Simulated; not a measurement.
Runs of the program on CrWN2. The structure is trigonal, space group R3m (No. 160). The conventional cell has a = 2.857 Å, b = 2.857 Å, c = 15.989 Å, α = 90.00°, β = 90.00°, γ = 120.00°. Around W (site symmetry 3m) lie 6 N at 2.13 to 2.14 Å. Cr (site symmetry 3m) is surrounded by 6 N at 2.11 Å. N (site symmetry 3m) is surrounded by 3 Cr at 2.11 Å and 3 W at 2.13 Å. N (site symmetry 3m) is surrounded by 3 Cr at 2.11 Å and 3 W at 2.14 Å. The cell comes from a database or a generator and needn't be the stable form of this composition.

```csv
U,gap on the mesh (eV),pressure (GPa),moment (μB),largest force (eV/Å)
"Cr d U = 4 eV, W d U = 4 eV",none,(a),3.74,1.32
"Cr d U = 3 eV, W d U = 3 eV",none,1.1,3.46,0.92
"Cr d U = 1 eV, W d U = 1 eV",none,-8.8,2.60,0.54
"Cr d U = 5 eV, W d U = 5 eV",none,8.0,3.91,1.72
"Cr d U = 2 eV, W d U = 2 eV",none,-4.7,(b),0.75
```

Alike in all rows: task band structure; level LDA+U; potentials or basis built-in PAW; spin collinear, ferromagnetic start; cell as given; k mesh 11 × 11 × 11; cutoff (eV) 420; smearing fermi-dirac 0.05 eV.

Task: Estimate the missing entries.

Result: (a) 5.0; (b) 2.98.

Caveats: the magnetic or orbital state may not be the lowest; spin-orbit coupling is left out, which moves the levels of the heavy elements; a cell with one magnetic atom can't hold antiferromagnetic order, which such compounds often take; the PAW data sets come from PBE, with cores solved anew for the run's functional, which leaves a small shift of forces and pressure; forces of over 1 eV/Å show positions far from the minimum, so gaps and moduli don't describe the material at rest (some runs).

A k mesh can miss the band edges, and the runs leave out spin-orbit coupling on W.

A gap of «none» marks a metal or a gap under the smearing width.

Timing: 5 timed runs behind this (LDA+U band structure; inputs of 4 atoms) took 74 s to 5.4 min of wall time each (median 3.9 min), on 2 threads of Intel Xeon Platinum 8488C (Sapphire Rapids). Launch command: `dft run input.yaml --threads 2 --pin off --max-ram 5632MiB --backend cpu --events-out ev --progress --plain --runs-dir out`. The hosts were shared with other jobs. The program was a development build.
